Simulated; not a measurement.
InRh:

```xyz
2
Lattice="3.1960 0.0000 0.0000 0.0000 3.1960 0.0000 0.0000 0.0000 3.1960" Properties=species:S:1:pos:R:3 pbc="T T T"
In    1.5980    1.5980    1.5980
Rh    0.0000    0.0000    0.0000
```

```yaml
Program: an electronic-structure code
Task: relaxation of cell and atoms
Functional: PBEsol0
Potentials_or_basis: built-in PAW
Cutoff: "420 eV (not typed: the program's choice for these potentials)"
k_mesh: 4 × 4 × 4
Occupations: fermi-dirac, width 0.05 eV
Spin: no spin polarisation
```

At the start: volume 16.32 Å³/atom.

Question: Where does the relaxation end?

Answer: It ends after 4 steps and the volume is 15.95 Å³/atom (-2.3 %); space group Pm-3m (No. 221, to 0.05 Å).

The path:
```tsv
step	energy change (eV)	largest force (eV/Å)	volume (Å³)
1	0.0000	0.0000	32.65
2	-0.0101	0.0000	31.95
3	-0.0102	0.0000	31.90
4	-0.0098	0.0000	31.90
```

Final structure:
```
CELL_PARAMETERS angstrom
3.17136 0.00000 0.00000
0.00000 3.17136 0.00000
0.00000 0.00000 3.17136
ATOMIC_POSITIONS crystal
In 0.50000 0.50000 0.50000
Rh 0.00000 0.00000 0.00000
```

Caveat: the k mesh is coarse (spacing up to 0.49 Å⁻¹), so the values aren't converged, least of all with exact exchange; the plane-wave basis is chosen anew once the cell has moved, so the energies of steps on either side of that aren't comparable; the PAW data sets come from PBE, with cores solved anew for the run's functional, which leaves a small shift of forces and pressure.

Time and hardware: a run of the PBEsol0 cell relaxation behind this (2 atoms in its input) took 30 s of wall time on 2 threads of Arm Neoverse V2, with a peak memory of 0.7 GiB. Launch command: `dft run input.yaml --threads 2 --pin off --max-ram 5632MiB --backend cpu --events-out ev --progress --plain --runs-dir out`. The host was shared with other jobs. The program was a development build.
